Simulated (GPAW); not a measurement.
# TiRh (P4/mmm) in GPAW: reference runs

Aim: a first look at TiRh with PBEsol, on the cell as given and on a disturbed one.

Everything below comes from runs of GPAW 26.7.0. Logs are shortened: lines on timing, memory, paths and dates and some standing lists are left out, and cuts for length are marked. The log counts tension as positive stress, the text compression.

## (1) The crystal as given

The structure is tetragonal, space group P4/mmm (No. 123). The conventional cell has a = 2.988 Å, b = 2.988 Å, c = 3.350 Å, α = 90.00°, β = 90.00°, γ = 90.00°. Rh (site symmetry 4/mmm) has 8 Ti at 2.70 Å and 4 Rh at 2.99 Å as nearest neighbours. Around Ti (site symmetry 4/mmm) lie 8 Rh at 2.70 Å and 4 Ti at 2.99 Å.

## (2) Single point, PBEsol

File run.py:

```python
from ase import Atoms
from ase.dft.bandgap import bandgap
from ase.io import write
from ase.units import Bohr, GPa
from gpaw import GPAW, PW, setup_paths
from gpaw.elf import elf_from_dft_calculation

setup_paths.insert(0, '.')

atoms = Atoms(['Rh', 'Ti'],
              cell=[[2.988, 0.0, 0.0],
                    [0.0, 2.988, 0.0],
                    [0.0, 0.0, 3.35]],
              scaled_positions=[[0.0, 0.0, 0.0],
                                [0.5, 0.5, 0.5]],
              pbc=True)

calc = GPAW(mode=PW(600),
            xc='PBEsol',
            kpts={'size': (9, 9, 8), 'gamma': True},
            occupations={'name': 'fermi-dirac', 'width': 0.05},
            nbands=26,
            convergence={'density': 1e-05, 'energy': 1e-05},
            maxiter=150,
            txt='gpaw.txt')
atoms.calc = calc
energy = atoms.get_potential_energy()
forces = atoms.get_forces()
stress = atoms.get_stress()
calc.write('gs.gpw')
write('result.traj', atoms)
print(f'Energy: {energy:.6f} eV')
print('Forces (eV/A):')
print(forces.round(4))
print('Stress (GPa):', (stress / GPa).round(3))
print('Fermi level:', round(calc.get_fermi_level(), 4), 'eV')
print(f'Gap: {bandgap(calc)[0]:.4f} eV, direct: {bandgap(calc, direct=True)[0]:.4f} eV')

# fields on the real-space grid
write('density.cube', atoms, data=calc.get_pseudo_density() * Bohr**3)
write('potential.cube', atoms, data=calc.get_electrostatic_potential())
write('elf.cube', atoms, data=elf_from_dft_calculation(calc).data)
```

Potentials or basis: PAW data sets generated in the run's folder for this functional, pw.

Started as:

```
> gpaw-setup -f PBEsol Rh Ti
> OMP_NUM_THREADS=1 python run.py
```

gpaw.txt:

```text
__  _  _
 | _ |_)|_||  |
 |__||  | ||/\| - 26.7.0

Input parameters:
  mode=PW(ecut=600.0),
  convergence={'density': 1e-05, 'energy': 1e-05},
  kpts=MonkhorstPack(size=(9, 9, 8), gamma=True),
  maxiter=150,
  nbands=26,
  occupations=Occupations(name='fermi-dirac', width=0.05),
  xc=XC(name='PBEsol')

Diagonalizing LCAO Hamiltonian
Converting LCAO to pw mode
   .------.
  /|      |
 * |      |
 | |  Ti  |
 | .------.
 |/      /
 Rh-----*

Atoms  # Å, Bohr magnetons
|   | symbol |        x |        y |        z |    initial magnetic moments |
|---|--------|----------|----------|----------|-----------------------------|
| 0 |     Rh | 0.000000 | 0.000000 | 0.000000 | ( 0.0000,  0.0000,  0.0000) |
| 1 |     Ti | 1.494000 | 1.494000 | 1.675000 | ( 0.0000,  0.0000,  0.0000) |

Unit cell  # Å
| periodic |        x |        y |        z |  lengths |    angles |
|----------|----------|----------|----------|----------|-----------|
|      yes | 2.988000 | 0.000000 | 0.000000 | 2.988000 | 90.000000 |
|      yes | 0.000000 | 2.988000 | 0.000000 | 2.988000 | 90.000000 |
|      yes | 0.000000 | 0.000000 | 3.350000 | 3.350000 | 90.000000 |

Number of symmetries: 16
Symmetry operations  # r_c * U_cc + t_c -> r_c
|    | kind |            matrix            |
|----|------|------------------------------|
|  0 |  E   |  1, 0, 0,  0, 1, 0,  0, 0, 1 |
|  1 |  σ   |  1, 0, 0,  0, 1, 0,  0, 0,-1 |
|  2 |  σ   |  1, 0, 0,  0,-1, 0,  0, 0, 1 |
|  3 |  C2  |  1, 0, 0,  0,-1, 0,  0, 0,-1 |
|  4 |  σ   |  0, 1, 0,  1, 0, 0,  0, 0, 1 |
|  5 |  C2  |  0, 1, 0,  1, 0, 0,  0, 0,-1 |
|  6 |  C4  |  0, 1, 0, -1, 0, 0,  0, 0, 1 |
|  7 |  S4  |  0, 1, 0, -1, 0, 0,  0, 0,-1 |
|  8 |  C4  |  0,-1, 0,  1, 0, 0,  0, 0, 1 |
|  9 |  S4  |  0,-1, 0,  1, 0, 0,  0, 0,-1 |
| 10 |  σ   |  0,-1, 0, -1, 0, 0,  0, 0, 1 |
| 11 |  C2  |  0,-1, 0, -1, 0, 0,  0, 0,-1 |
| 12 |  σ   | -1, 0, 0,  0, 1, 0,  0, 0, 1 |
| 13 |  C2  | -1, 0, 0,  0, 1, 0,  0, 0,-1 |
| 14 |  C2  | -1, 0, 0,  0,-1, 0,  0, 0, 1 |
| 15 |  i   | -1, 0, 0,  0,-1, 0,  0, 0,-1 |

BZ-sampling:
  Number of BZ points: 648
  Number of IBZ points: 75

  Monkhorst-Pack size: [9, 9, 8]
  Monkhorst-Pack shift: [0.0, 0.0, 0.0625]

K-points  # in reciprocal-cell coordinates
|     |                                coordinates |     weight |
|-----|--------------------------------------------|------------|
|   0 | (  0.00000000,   0.00000000,   0.00000000) | 0.00154321 |
|   1 | (  0.00000000,   0.00000000,   0.12500000) | 0.00308642 |
|   2 | (  0.00000000,   0.00000000,   0.25000000) | 0.00308642 |
|   3 | (  0.00000000,   0.00000000,   0.37500000) | 0.00308642 |
|   4 | (  0.00000000,   0.00000000,   0.50000000) | 0.00154321 |
|   5 | (  0.11111111,   0.00000000,   0.00000000) | 0.00617284 |
|   6 | (  0.11111111,   0.00000000,   0.12500000) | 0.01234568 |
|   7 | (  0.11111111,   0.00000000,   0.25000000) | 0.01234568 |
|   8 | (  0.11111111,   0.00000000,   0.37500000) | 0.01234568 |
|   9 | (  0.11111111,   0.00000000,   0.50000000) | 0.00617284 |
| ... |                                            |            |
|  74 | (  0.44444444,   0.44444444,   0.50000000) | 0.00617284 |

Plane wave coefficients: 1020
Cutoff: 600.0 eV

Spin-components: 1 (collinear spins)
Bands:           26
Projectors:      12
Spin-degeneracy: 2
Datatype:        complex128

Parallelization:
  kpt:    1
  domain: 1
  band:   1

Density:
  Valence electrons: 27.0
  Components: 1
  Grid points: [18 18 20]
  Charge: 0.0  # |e|

Potential:
  Grid points: [18 18 20]

species:
  Rh:
    name:    Rhodium
    Z:       45.0
    valence: 15
    core:    30
    charge:  0.0  # [|e|]
    compensation charges:
      type: gauss
      rc: 0.38  # [Å]
      lmax: 2
    cutoffs:
      filter: 2.48  # [Å]
      core: 2.35  # [Å]
    projectors
    | kind |    occ | energy [eV] | rcut [Å] |
    |------|--------|-------------|----------|
    |   5s |  1.000 |      -4.322 |    1.270 |
    |   4p |  6.000 |     -50.387 |    1.381 |
    |   5p |  0.000 |      -0.797 |    1.381 |
    |   4d |  8.000 |      -5.955 |    1.244 |
    |    s |        |      22.889 |    1.270 |
    |    d |        |      21.257 |    1.244 |

    Using partial waves for Rh as LCAO basis

  Ti:
    name:    Titanium
    Z:       22.0
    valence: 12
    core:    10
    charge:  0.0  # [|e|]
    compensation charges:
      type: gauss
      rc: 0.38  # [Å]
      lmax: 2
    cutoffs:
      filter: 2.23  # [Å]
      core: 1.02  # [Å]
    projectors
    | kind |    occ | energy [eV] | rcut [Å] |
    |------|--------|-------------|----------|
    |   3s |  2.000 |     -62.441 |    1.270 |
    |   4s |  2.000 |      -4.477 |    1.270 |
    |   3p |  6.000 |     -38.776 |    1.058 |
    |   4p |  0.000 |      -1.449 |    1.058 |
    |   3d |  2.000 |      -4.275 |    1.058 |
    |    d |        |      22.937 |    1.058 |

    Using partial waves for Ti as LCAO basis

Reference energy: -153267.409094  # eV

eigensolver:
  PPCG
  Converge bands: occupied
  niter=2

density mixing:
  MSR1-Mixer
  Pratt-step length: 0.05
  Maximum mixing coefficient: 0.75
  Old densities: 10
  SVD Regularization: 0.005
  Good broyden scale: 1.0
  Trust region scale: 1.0
  Backstep threshold: 4.0
  History deletion threshold: 6.0
  Fourier metric: weight=20.0, sigma=0.015

occupation numbers:
  Fermi-Dirac:
    width: 0.0500  # eV

poisson solver:
  ecut: 4800.0  # eV

xc functional:
  name: PBEsol with 2 nearest neighbor stencil

convergence criteria:
- Maximum integral of absolute [dens]ity change: 1e-05 electrons / valence electron
- Maximum [total energy] change in last 3 cyles: 1e-05 eV / valence electron
- Maximum integral of absolute [eigenst]ate change: 4e-08 eV^2 / valence electron
maximum number of iterations: 150

SCF iterations
|iter     | |      energy | eigst |  dens |
|---------|-|-------------|-------|-------|
|iter:   1| |  -18.188813 | +0.15 |       |
|iter:   2| |  -17.685999 | -2.32 | -1.05 |
|iter:   3| |  -16.997254 | -1.97 | -1.14 |
|iter:   4| |  -16.810798 | -2.15 | -1.44 |
|iter:   5| |  -16.809054 | -3.59 | -2.11 |
|iter:   6| |  -16.809766 | -3.08 | -2.28 |
|iter:   7| |  -16.809879 | -5.29 | -3.33 |
|iter:   8| |  -16.809900c| -5.57 | -3.50 |
|iter:   9| |  -16.809898c| -6.92 | -4.11 |
|iter:  10| |  -16.809897c| -7.95c| -4.55 |
|iter:  11| |  -16.809896c| -8.38c| -5.80c|

Converged in 11 steps
Energy contributions relative to reference atoms: (reference = -153267.409094)

Energy contributions:
  Kinetic:          -2.025511
  Coulomb:          -1.825281
  Zero:              0.037155
  External:          0.000000
  Xc:              -12.985855
  Entropy:          -0.020807
  Spinorbit:         0.000000
  ----------------------------
  Free energy:     -16.820300
  Extrapolated:    -16.809896

dipole moment: (-9.055721, -9.055721, -10.152833)  # |e|*Ang

Fermi level: 10.640
Eigenvalues  # (at kpt = [0.000, 0.000, 0.000])
| band index |      eig [eV] | occ [0-2] |
|------------|---------------|-----------|
|          0 |       -46.566 |     2.000 |
|        ... |               |           |
|          5 |       -22.772 |     2.000 |
|          6 |       -22.772 |     2.000 |
|          7 |         3.207 |     2.000 |
|          8 |         5.476 |     2.000 |
|          9 |         5.592 |     2.000 |
|         10 |         8.241 |     2.000 |
|         11 |         8.241 |     2.000 |
|         12 |         8.909 |     2.000 |
|         13 |        10.965 |     0.003 |
|         14 |        11.869 |     0.000 |
|         15 |        13.181 |     0.000 |
|         16 |        13.294 |     0.000 |
|         17 |        13.294 |     0.000 |
|         18 |        17.125 |     0.000 |
|         19 |        20.555 |     0.000 |
|         20 |        20.555 |     0.000 |
|        ... |               |           |
|         25 |        29.402 |     0.000 |

No gap
No difference between direct/indirect transitions

Forces  # eV/Ang
|        x |        y |       z |
|----------|----------|---------|
| -0.00000 | -0.00000 | 0.00000 |  # Rh   0
|  0.00000 |  0.00000 | 0.00000 |  # Ti   1

Stress tensor  # eV/Ang^3
|        x |        y |        z |
|----------|----------|----------|
| 0.042991 | 0.000000 | 0.000000 |
| 0.000000 | 0.042991 | 0.000000 |
| 0.000000 | 0.000000 | 0.024545 |

# Writing to gs.gpw (mode='')
```

Wall time 46 s (1 thread of Arm Neoverse V1, shared host); peak memory 0.18 GiB.

Results:

- Free energy: -16.8203 eV
- Pressure: -5.9 GPa
- Band gap on the k mesh: none (metal or under the smearing width)

Levels at points of the mesh, in eV from the Fermi level:
```
           k point  band 11  band 12  band 13  band 14  band 15  band 16
(0.00, 0.00, 0.00)    -2.40    -2.40    -1.73     0.33     1.23     2.54
(0.00, 0.00, 0.50)    -2.22    -2.22    -1.32    -1.25    -0.44     0.78
```

## (3) Single point, PBEsol (atoms moved at random, drawn with an rms of 0.05 Å)

Edit run.py of step 2 so:

```diff
@@ -3,5 +3,4 @@
 from ase.io import write
-from ase.units import Bohr, GPa
+from ase.units import GPa
 from gpaw import GPAW, PW, setup_paths
-from gpaw.elf import elf_from_dft_calculation
 
@@ -13,4 +12,4 @@
                     [0.0, 0.0, 3.35]],
-              scaled_positions=[[0.0, 0.0, 0.0],
-                                [0.5, 0.5, 0.5]],
+              scaled_positions=[[-0.006673, 0.000128, 0.008628],
+                                [0.488191, 0.5009, 0.508975]],
               pbc=True)
@@ -37,6 +36 @@
 print(f'Gap: {bandgap(calc)[0]:.4f} eV, direct: {bandgap(calc, direct=True)[0]:.4f} eV')
-
-# fields on the real-space grid
-write('density.cube', atoms, data=calc.get_pseudo_density() * Bohr**3)
-write('potential.cube', atoms, data=calc.get_electrostatic_potential())
-write('elf.cube', atoms, data=elf_from_dft_calculation(calc).data)
```

Potentials or basis: PAW data sets generated in the run's folder for this functional, pw.

Started as:

```
> gpaw-setup -f PBEsol Rh Ti
> OMP_NUM_THREADS=1 python run.py
```

Run time: 2.9 min. Hardware: 1 thread of Arm Neoverse V1, shared host; peak memory 0.34 GiB.

It converged, with:

```
Free energy            : -16.8198 eV
Pressure               : -5.9 GPa
Largest force          : 0.058 eV/Å
Band gap on the k mesh : none (metal or under the smearing width)
```

Forces in eV/Å, atoms in the order of the input:
```
Rh  -0.057  0.009  0.005
Ti   0.057 -0.009 -0.005
```

Stress tensor (GPa, compression positive):
```
-6.88  0.00  0.00
 0.00 -6.87  0.00
 0.00  0.00 -3.92
```

Levels at points of the mesh, in eV from the Fermi level:
```csv
k point,band 11,band 12,band 13,band 14,band 15,band 16
"(0.00, 0.00, 0.00)",-2.40,-2.40,-1.73,0.32,1.23,2.54
"(0.00, 0.00, 0.50)",-2.22,-2.22,-1.32,-1.24,-0.44,0.78
```

## (4) Equation of state, PBEsol

File run.py:

```python
from ase import Atoms
from ase.eos import EquationOfState
from ase.io import Trajectory
from ase.units import GPa
from gpaw import GPAW, PW, setup_paths

setup_paths.insert(0, '.')

atoms = Atoms(['Rh', 'Ti'],
              cell=[[2.988, 0.0, 0.0],
                    [0.0, 2.988, 0.0],
                    [0.0, 0.0, 3.35]],
              scaled_positions=[[0.0, 0.0, 0.0],
                                [0.5, 0.5, 0.5]],
              pbc=True)

traj = Trajectory('eos.traj', 'w')
volumes, energies = [], []
for x in [0.94, 0.96, 0.98, 1.0, 1.02, 1.04, 1.06]:
    a = atoms.copy()
    a.set_cell(atoms.cell * x**(1 / 3), scale_atoms=True)
    calc = GPAW(mode=PW(600),
                xc='PBEsol',
                kpts={'size': (9, 9, 8), 'gamma': True},
                occupations={'name': 'fermi-dirac', 'width': 0.05},
                nbands=26,
                convergence={'density': 1e-05, 'energy': 1e-05},
                maxiter=150,
                txt=f'eos-{x:.2f}.txt')
    a.calc = calc
    energies.append(a.get_potential_energy(force_consistent=True))
    volumes.append(a.get_volume())
    p = -a.get_stress()[:3].mean() / GPa
    calc.write(f'eos-{x:.2f}.gpw')
    traj.write(a)
    print(f'{x:.2f} {volumes[-1]:10.4f} A^3 {energies[-1]:14.6f} eV {p:9.3f} GPa', flush=True)

v0, e0, B = EquationOfState(volumes, energies, eos='birchmurnaghan').fit()
print(f'V0 = {v0:.4f} A^3, E0 = {e0:.6f} eV, B0 = {B / GPa:.2f} GPa')
```

Started as:

```
> gpaw-setup -f PBEsol Rh Ti
> OMP_NUM_THREADS=1 python run.py
```

Wall time 4.8 min (1 thread of Arm Neoverse V1, shared host); peak memory 0.28 GiB.

It converged, with:

* Equilibrium volume: 14.55 Å³/atom
* Bulk modulus at fixed shape and positions: 207 GPa
* Pressure derivative of the bulk modulus: 4.5

Energy against volume, from the lowest point:
| volume (Å³/atom) | energy (meV/atom) |
| --- | --- |
| 14.057 | 10.92 |
| 14.356 | 1.20 |
| 14.656 | 0.00 |
| 14.955 | 6.48 |
| 15.254 | 19.76 |
| 15.553 | 39.16 |
| 15.852 | 63.99 |

Caveat: the cell was scaled at fixed shape and fractional positions, which overstates the stiffness of a crystal with free parameters, most of all of layers and chains.

## (5) Summary

| task | cell | gap on the mesh (eV) | pressure (GPa) |
| --- | --- | --- | --- |
| single point | as given | none | -5.9 |
| single point | atoms moved at random, drawn with an rms of 0.05 Å | none | -5.9 |
| equation of state | as given | - | - |

Alike in all rows: level PBEsol; potentials or basis PAW data sets generated in the run's folder for this functional, pw; no spin polarisation; k mesh 9 × 9 × 8; cutoff (eV) 600; smearing fermi-dirac 0.05 eV.

Caveats: the cell was scaled at fixed shape and fractional positions, which overstates the stiffness of a crystal with free parameters, most of all of layers and chains (some runs).

Absolute energies hang on the potentials; compare differences alone.
